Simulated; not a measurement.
An input for the program (EuZn):

run.py

```python
import json

import ase.io
import numpy as np
from ase.calculators.calculator import CalculationFailed, Calculator
from ase.stress import full_3x3_to_voigt_6_stress
from ase.units import GPa

import dft as az

class DftCalculator(Calculator):
    implemented_properties = ["energy", "free_energy", "forces", "stress", "magmom"]

    def calculate(self, atoms, properties, system_changes):
        super().calculate(atoms, properties, system_changes)
        structure = atoms.copy()
        structure.set_constraint()
        structure.set_momenta(None)
        structure.set_masses(None)
        outcome = (
            az.Crystal.from_ase(structure)
            .calculation()
            .basis(xc_grid=2)
            .kpoints(5, 5, 5)
            .functional("lda")
            .pseudopotentials(kind="paw", core="large")
            .spin("collinear")
            .scf(extra_bands=2, tolerance=2e-10)
            .occupations(method="fermi_dirac", width=0.01)
            .forces()
            .stress()
            .run(threads=2)
        )
        if not outcome.report["converged"]:
            raise CalculationFailed("SCF not converged")
        report = outcome.report
        self.results = {
            "free_energy": report["lagrangian_ev"],
            "energy": report["lagrangian_ev"],
            "forces": np.array(report["forces_ev_ang"]),
            "stress": -GPa * full_3x3_to_voigt_6_stress(report["stress_gpa"]),
            "magmom": report["magnetization_mub"],
        }

np.set_printoptions(precision=5, suppress=True, linewidth=110)
atoms = ase.io.read("POSCAR", format="vasp")
atoms.set_initial_magnetic_moments([7.0, 0.0])
atoms.calc = DftCalculator()
cell = atoms.cell[:].copy()
pairs = [(0, 0), (1, 1), (2, 2), (1, 2), (0, 2), (0, 1)]
C = np.zeros((6, 6))
for j, (a, b) in enumerate(pairs):
    stress = []
    for e in (0.01, -0.01):
        strain = np.eye(3)
        strain[a, b] += e if a == b else e / 2
        strain[b, a] = strain[a, b]
        atoms.set_cell(cell @ strain, scale_atoms=True)
        stress.append(atoms.get_stress())
    C[:, j] = (stress[0] - stress[1]) / (2 * 0.01) / GPa
print("clamped-ion stress-strain coefficients (GPa, Voigt)", C.round(1), sep="\n")
print(f"Voigt bulk modulus {(C[:3, :3].sum()) / 9:.1f} GPa")
json.dump({"C": C.tolist()}, open("results.json", "w"))
```

Contents of POSCAR:

```
EuZn
1.0
    3.8080000000      0.0000000000      0.0000000000
    0.0000000000      3.8080000000      0.0000000000
    0.0000000000      0.0000000000      3.8080000000
Eu Zn
1 1
Direct
    0.0000000000      0.0000000000      0.0000000000
    0.5000000000      0.5000000000      0.5000000000
```

Potentials or basis: built-in PAW large core.

The run is started by

```sh
$ python run.py
```

**Question.** Does this run start?

**Answer.** The run stopped without a result. It printed:

Output:

```text
Traceback (most recent call last):
  File "run.py", line 61, in <module>
  File "run.py", line 33, in calculate
  [frames inside libraries left out]
dft.RefusalError: inconsistent input (scf.n_extra_bands): n_bands = 17 cannot host the net starting moment |Σ_I m_I| = 7.0000 μB: with N_el = 29 the majority spin channel must hold (N_el + |M|)/2 = 18.0000 electrons at no more than one per band — at least 18 bands (17 bands cap the reachable moment at 2·n_bands − N_el = 5.0000 μB); raise scf.n_extra_bands until at least 18 bands are solved (omitted, it auto-derives to 22) or lower the seeds (crystal.atoms[].spin / magnetization.per_species / magnetization.initial_magnetization)
```

Cost: the LDA elastic-constant run behind this (2 atoms in its input) lasted 0.99 s of wall time on 2 threads of Arm Neoverse V1. The machine was shared with other jobs. The program was a development build.
